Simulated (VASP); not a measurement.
# PtS (P4_2/mmc) in VASP: notebook

One crystal, PtS, is run at these levels: PBEsol; tasks: single point.

Program: VASP 6.6.1. These are calculated values, not measurements. Logs are shortened: lines on timing, memory, paths and dates and some standing lists are left out, and cuts for length are marked.

## (1) Starting point

It takes space group P4_2/mmc (No. 131, tetragonal). Conventional cell: a = 3.494 Å, b = 3.494 Å, c = 6.116 Å, α = 90.00°, β = 90.00°, γ = 90.00°. Around Pt (site symmetry mmm) lie 4 S at 2.32 Å. Around S (site symmetry -4m2) lie 4 Pt at 2.32 Å.

The cell comes from a database or a generator and needn't be the stable form of this composition.

## (2) Single point, PBEsol

The input, INCAR:

```
PREC = Low
ENCUT = 450
EDIFF = 1E-6
ISMEAR = 0
SIGMA = 0.05
LREAL = F
LASPH = T
NELM = 100
ALGO = Normal
ISIF = 2
LWAVE = F
LCHARG = F
GGA = PS
NBANDS = 24
ADDGRID = F
```

The input, KPOINTS:

```
Automatic mesh
0
Gamma
  4 4 2
```

The input, POSCAR:

```
PtS
1.0
    3.4944617300      0.0000000000      0.0000000000
    0.0000000000      3.4944617300      0.0000000000
    0.0000000000      0.0000000000      6.1162938900
Pt S
2 2
Direct
    0.0000000000      0.5000000000      0.0000000000
    0.5000000000      0.0000000000      0.5000000000
    0.0000000000      0.0000000000      0.2500000000
    0.0000000000      0.0000000000      0.7500000000
```

Potentials or basis: VASP PAW PBE potentials, release 64 (Pt, S).

On the command line:

```bash
$ cat potpaw_PBE.64/Pt/POTCAR potpaw_PBE.64/S/POTCAR > POTCAR
$ mpirun -np 1 vasp_std > vasp.out
```

OUTCAR:

```text
PREC = Low
   ENCUT = 450
   EDIFF = 1E-6
   ISMEAR = 0
   LREAL = F
   LASPH = T
   NELM = 100
   ISIF = 2
   GGA = PS

 Found     12 irreducible k-points:

 Following reciprocal coordinates:
            Coordinates               Weight
  0.000000  0.000000  0.000000      1.000000
  0.250000  0.000000  0.000000      4.000000
  0.500000  0.000000  0.000000      2.000000
  0.250000  0.250000  0.000000      4.000000
  0.500000  0.250000  0.000000      4.000000
  0.500000  0.500000  0.000000      1.000000
   k-points           NKPTS =     12   k-points in BZ     NKDIM =     12   number of bands    NBANDS=     24
   number of dos      NEDOS =    301   number of ions     NIONS =      4
   total plane-waves  NPLWV =  10368
   dimension x,y,z NGX =    18 NGY =   18 NGZ =   32
   dimension x,y,z NGXF=    18 NGYF=   18 NGZF=   32
   ions per type =               2   2
   NGX,Y,Z   is equivalent  to a cutoff of   8.56,  8.56,  8.70 a.u.
   NGXF,Y,Z  is equivalent  to a cutoff of   8.56,  8.56,  8.70 a.u.
 SYSTEM =  unknown system
   PREC   = low       normal or accurate (medium, high low for compatibility)
   ISTART =      0    job   : 0-new  1-cont  2-samecut
   ICHARG =      2    charge: 1-file 2-atom 10-const
   ISPIN  =      1    spin polarized calculation?
   LNONCOLLINEAR =      F non collinear calculations
   LSORBIT =      F    spin-orbit coupling
   LASPH  =      T    aspherical Exc in radial PAW
   ENCUT  =  450.0 eV  33.07 Ry    5.75 a.u.   6.04  6.04 10.58*2*pi/ulx,y,z
   NELM   =    100;   NELMIN=  2; NELMDL= -5     # of ELM steps
   EDIFF  = 0.1E-05   stopping-criterion for ELM
   LREAL  =      F    real-space projection
   EDIFFG = 0.1E-04   stopping-criterion for IOM
   NSW    =      0    number of steps for IOM
   IBRION =     -1    ionic relax: 0-MD 1-quasi-New 2-CG
   NFREE  =      0    steps in history (QN), initial steepest desc. (CG)
   ISIF   =      2    stress and relaxation
   ISYM   =      2    0-nonsym 1-usesym 2-fastsym
   POTIM  = 0.5000    time-step for ionic-motion
   TEBEG  =    0.0;   TEEND  =   0.0 temperature during run
   PSTRESS=    0.0 pullay stress
   NELECT =      32.0000    total number of electrons
   NUPDOWN=      -1.0000    fix difference up-down
   EMIN   =  10.00;   EMAX   =-10.00  energy-range for DOS
   EFERMI =   0.00;   METHOD = LEGACY
   ISMEAR =     0;   SIGMA  =   0.05  broadening in eV -4-tet -1-fermi 0-gaus
   EFERMI_NEDOS =   21; number of points for ismear=-14 and -15
   IALGO  =     38    algorithm
   IMIX   =      4    mixing-type and parameters
     AMIX     =   0.40;   BMIX     =  1.00
     AMIX_MAG =   1.60;   BMIX_MAG =  1.00
  volume/ion in A,a.u.               =      18.67       126.00
  Fermi-wavevector in a.u.,A,eV,Ry     =   1.234171  2.332244 20.724081  1.523177
  Thomas-Fermi vector in A             =   2.368871
   LORBIT       =      0    0 simple, 1 ext, 2 COOP (PROOUT), +10 PAW based schemes
   GGA     = PS    functional components
   LHFCALC =     F    Hartree Fock is set to
   AEXX    =    0.0000 exact exchange contribution
   IVDW    =     0    specifies the selected vdW correction
   LEPSILON=     F    determine dielectric tensor
   LRPA    =     F    only Hartree local field effects (RPA)
 non-spin polarized calculation
 Gauss-broadening in eV      SIGMA  =   0.05
  energy-cutoff  :      450.00
  volume of cell :       74.69
 maximum number of plane-waves:      1648
   NGX = 13   NGY = 13   NGZ = 21

 number of electron      32.0000801 magnetization

 Free energy of the ion-electron system (eV)
  ---------------------------------------------------
  ext. energy  EPLUGINS =         0.00000000
  ---------------------------------------------------
  free energy    TOTEN  =       -24.33151592 eV

  energy without entropy =      -24.33151591  energy(sigma->0) =      -24.33151591

 E-fermi :   6.7663     XC(G=0): -11.0286

 val. band max:        6.5859066684   @ k =   0.5000   0.5000   0.0000
 cond. band min:       6.9420979597   @ k =   0.5000   0.5000   0.0000
 fundamental gap:      0.3561912914
 Fermi energy:         6.7663468096

 k-point     1 :       0.0000    0.0000    0.0000
  band No.  band energies     occupation
      1      -8.8091      2.00000
      2      -6.6489      2.00000
      3      -2.2584      2.00000
      4       0.3042      2.00000
      5       0.3042      2.00000
      6       2.2886      2.00000
[... 16 lines left out ...]
     23      14.1784      0.00000
     24      14.1784      0.00000

 k-point     2 :       0.2500    0.0000    0.0000
  band No.  band energies     occupation
      1      -8.4058      2.00000
      2      -6.7627      2.00000
      3      -1.6927      2.00000
      4       0.4214      2.00000
      5       0.5631      2.00000
      6       0.9893      2.00000
[... 16 lines left out ...]
     23      15.0690      0.00000
     24      15.9090      0.00000

 k-point     3 :       0.5000    0.0000    0.0000
  band No.  band energies     occupation
      1      -7.9308      2.00000
      2      -6.8767      2.00000
      3      -0.7963      2.00000
      4      -0.5911      2.00000
      5       0.5455      2.00000
      6       1.3167      2.00000
[... 16 lines left out ...]
     23      15.4878      0.00000
     24      16.0327      0.00000

 k-point     4 :       0.2500    0.2500    0.0000
  band No.  band energies     occupation
      1      -7.9817      2.00000
      2      -6.8671      2.00000
      3      -1.0893      2.00000
      4       0.2499      2.00000
      5       0.8985      2.00000
      6       1.0344      2.00000
[... 16 lines left out ...]
     23      14.9987      0.00000
     24      15.3156      0.00000

 k-point     5 :       0.5000    0.2500    0.0000
  band No.  band energies     occupation
      1      -7.4753      2.00000
      2      -6.9730      2.00000
      3      -0.5286      2.00000
      4      -0.0985      2.00000
      5       0.3721      2.00000
      6       0.9092      2.00000
[... 16 lines left out ...]
     23      15.7394      0.00000
     24      15.9377      0.00000

 k-point     6 :       0.5000    0.5000    0.0000
  band No.  band energies     occupation
      1      -7.0716      2.00000
      2      -6.9199      2.00000
      3      -0.4910      2.00000
      4      -0.4910      2.00000
      5       0.4666      2.00000
      6       1.1944      2.00000
[... 16 lines left out ...]
     23      13.7137      0.00000
     24      15.9275      0.00000

 [... further k-points ...]
[... 5 lines left out ...]
  --------------------------------------------------------------------------------------
  -------------------------------------------------------------------------------------
  Total       -0.7574156     -0.7574156     -1.7230469      0.0000000      0.0000000      0.0000000
  in kB      -16.2478496    -16.2478496    -36.9622808      0.0000000      0.0000000      0.0000000
  external PRESSURE =     -23.1526600 kB  Pullay stress =       0.0000000 kB

 VOLUME and BASIS-vectors are now :
 -----------------------------------------------------------------------------
  energy-cutoff  :      450.00
  volume of cell :       74.69
      direct lattice vectors                 reciprocal lattice vectors
     3.494461730  0.000000000  0.000000000     0.286167106  0.000000000  0.000000000
     0.000000000  3.494461730  0.000000000     0.000000000  0.286167106  0.000000000
     0.000000000  0.000000000  6.116293890     0.000000000  0.000000000  0.163497703

 POSITION                                       TOTAL-FORCE (eV/Angst)
 -----------------------------------------------------------------------------------
      0.00000      1.74723      0.00000         0.000000      0.000000     -0.000000
      1.74723      0.00000      3.05815         0.000000      0.000000     -0.000000
      0.00000      0.00000      1.52907        -0.000000      0.000000      0.000000
      0.00000      0.00000      4.58722         0.000000      0.000000     -0.000000
 -----------------------------------------------------------------------------------
    total drift:                                0.000000      0.000000      0.000000

  FREE ENERGIE OF THE ION-ELECTRON SYSTEM (eV)
  ---------------------------------------------------
  free  energy   TOTEN  =       -24.3315159179 eV

  energy  without entropy=      -24.3315159102  energy(sigma->0) =      -24.33151591
```

OSZICAR:

```text
N       E                     dE             d eps       ncg     rms          rms(c)
DAV:   1     0.153189391551E+03    0.15319E+03   -0.14108E+04   576   0.109E+03
DAV:   2    -0.184142550585E+02   -0.17160E+03   -0.15934E+03   688   0.232E+02
DAV:   3    -0.253743723731E+02   -0.69601E+01   -0.68891E+01   704   0.472E+01
DAV:   4    -0.254630630393E+02   -0.88691E-01   -0.88669E-01   672   0.601E+00
DAV:   5    -0.254648370150E+02   -0.17740E-02   -0.17739E-02   744   0.834E-01    0.204E+01
DAV:   6    -0.244602406481E+02    0.10046E+01   -0.30385E+00   608   0.136E+01    0.104E+01
DAV:   7    -0.243570590859E+02    0.10318E+00   -0.24609E-01   672   0.409E+00    0.488E+00
DAV:   8    -0.243321618687E+02    0.24897E-01   -0.47369E-02   688   0.156E+00    0.543E-01
DAV:   9    -0.243315106721E+02    0.65120E-03   -0.29938E-03   664   0.362E-01    0.317E-01
DAV:  10    -0.243315400703E+02   -0.29398E-04   -0.77123E-04   656   0.163E-01    0.544E-02
DAV:  11    -0.243315187390E+02    0.21331E-04   -0.51223E-05   688   0.413E-02    0.275E-02
DAV:  12    -0.243315162761E+02    0.24629E-05   -0.14337E-05   704   0.201E-02    0.765E-03
DAV:  13    -0.243315159179E+02    0.35814E-06   -0.56296E-07   416   0.499E-03
   1 F= -.24331516E+02 E0= -.24331516E+02  d E =-.768916E-08
```

Wall time 7.8 s (1 thread of Intel Xeon Platinum 8375C at 2.90GHz (Ice Lake), shared host); peak memory 0.12 GiB.

These settings aren't checked as converged: the numbers below hold their error.

Results:

* Free energy: -24.3315 eV
* Pressure: -2.3 GPa
* Band gap on the k mesh: 0.36 eV, direct

Caveat: the k mesh is coarse (spacing up to 0.51 Å⁻¹), so the values aren't converged; the PAW data sets were made with another functional, which shifts forces and pressure a little; spin-orbit coupling is left out, which moves the levels of the heavy elements.

## (3) Single point, PBEsol

Edit INCAR of step 2 so:

```diff
@@ -1,2 +1,2 @@
-PREC = Low
+PREC = Normal
 ENCUT = 450
```

KPOINTS is that of step 2.

POSCAR is that of step 2.

Potentials or basis: VASP PAW PBE potentials, release 64 (Pt, S).

On the command line:

```bash
$ cat potpaw_PBE.64/Pt/POTCAR potpaw_PBE.64/S/POTCAR > POTCAR
$ mpirun -np 1 vasp_std > vasp.out
```

Wall time 8.2 s (1 thread of Intel Xeon Platinum 8375C at 2.90GHz (Ice Lake), shared host); peak memory 0.14 GiB.

The run converged, but some of its settings lie outside the range that counts as converged, so its numbers aren't taken as properties of the crystal.

What came out:

```yaml
Free_energy: -24.3292 eV
Pressure: -2.3 GPa
Band_gap_on_the_k_mesh: 0.36 eV, direct
```

Caveat: the k mesh is coarse (spacing up to 0.51 Å⁻¹), so the values aren't converged; the PAW data sets were made with another functional, which shifts forces and pressure a little; spin-orbit coupling is left out, which moves the levels of the heavy elements.

## (4) Single point, PBEsol

Edit INCAR of step 3 so:

```diff
@@ -1,2 +1,2 @@
-PREC = Normal
+PREC = Accurate
 ENCUT = 450
@@ -5,3 +5,3 @@
 SIGMA = 0.05
-LREAL = F
+LREAL = Auto
 LASPH = T
```

KPOINTS is that of step 3.

POSCAR is that of step 3.

On the command line:

```bash
$ cat potpaw_PBE.64/Pt/POTCAR potpaw_PBE.64/S/POTCAR > POTCAR
$ mpirun -np 1 vasp_std > vasp.out
```

Run time: 17 s. Hardware: 1 thread of Intel Xeon Platinum 8375C at 2.90GHz (Ice Lake), shared host; peak memory 0.17 GiB.

These settings aren't checked as converged: the numbers below hold their error.

Results:

- Free energy: -24.3309 eV
- Pressure: -2.3 GPa
- Band gap on the k mesh: 0.36 eV, direct

Caveat: the k mesh is coarse (spacing up to 0.51 Å⁻¹), so the values aren't converged; the PAW data sets were made with another functional, which shifts forces and pressure a little; spin-orbit coupling is left out, which moves the levels of the heavy elements.

## (5) Single point, PBEsol

Edit INCAR of step 4 so:

```diff
@@ -2,6 +2,6 @@
 ENCUT = 450
-EDIFF = 1E-6
+EDIFF = 0.01
 ISMEAR = 0
 SIGMA = 0.05
-LREAL = Auto
+LREAL = F
 LASPH = T
```

KPOINTS is that of step 4.

POSCAR is that of step 4.

On the command line:

```bash
$ cat potpaw_PBE.64/Pt/POTCAR potpaw_PBE.64/S/POTCAR > POTCAR
$ mpirun -np 1 vasp_std > vasp.out
```

Wall time 8.2 s (1 thread of Intel Xeon Platinum 8375C at 2.90GHz (Ice Lake), shared host); peak memory 0.16 GiB.

The run converged, but some of its settings lie outside the range that counts as converged, so its numbers aren't taken as properties of the crystal.

What came out:

```yaml
Free_energy: -24.3292 eV
Pressure: -1.9 GPa
Band_gap_on_the_k_mesh: 0.34 eV, direct
```

Caveat: the k mesh is coarse (spacing up to 0.51 Å⁻¹), so the values aren't converged; the PAW data sets were made with another functional, which shifts forces and pressure a little; spin-orbit coupling is left out, which moves the levels of the heavy elements.

## (6) Single point, PBEsol

Edit INCAR of step 5 so:

```diff
@@ -2,3 +2,3 @@
 ENCUT = 450
-EDIFF = 0.01
+EDIFF = 0.001
 ISMEAR = 0
```

KPOINTS is that of step 5.

POSCAR is that of step 5.

Potentials or basis: VASP PAW PBE potentials, release 64 (Pt, S).

On the command line:

```bash
$ cat potpaw_PBE.64/Pt/POTCAR potpaw_PBE.64/S/POTCAR > POTCAR
$ mpirun -np 1 vasp_std > vasp.out
```

It took 8.5 s on 1 thread of Intel Xeon Platinum 8375C at 2.90GHz (Ice Lake), shared host; peak memory 0.16 GiB.

The run converged, but some of its settings lie outside the range that counts as converged, so its numbers aren't taken as properties of the crystal.

What came out:

```
Free energy            : -24.3292 eV
Pressure               : -2.0 GPa
Band gap on the k mesh : 0.34 eV, direct
```

Caveat: the k mesh is coarse (spacing up to 0.51 Å⁻¹), so the values aren't converged; the PAW data sets were made with another functional, which shifts forces and pressure a little; spin-orbit coupling is left out, which moves the levels of the heavy elements.
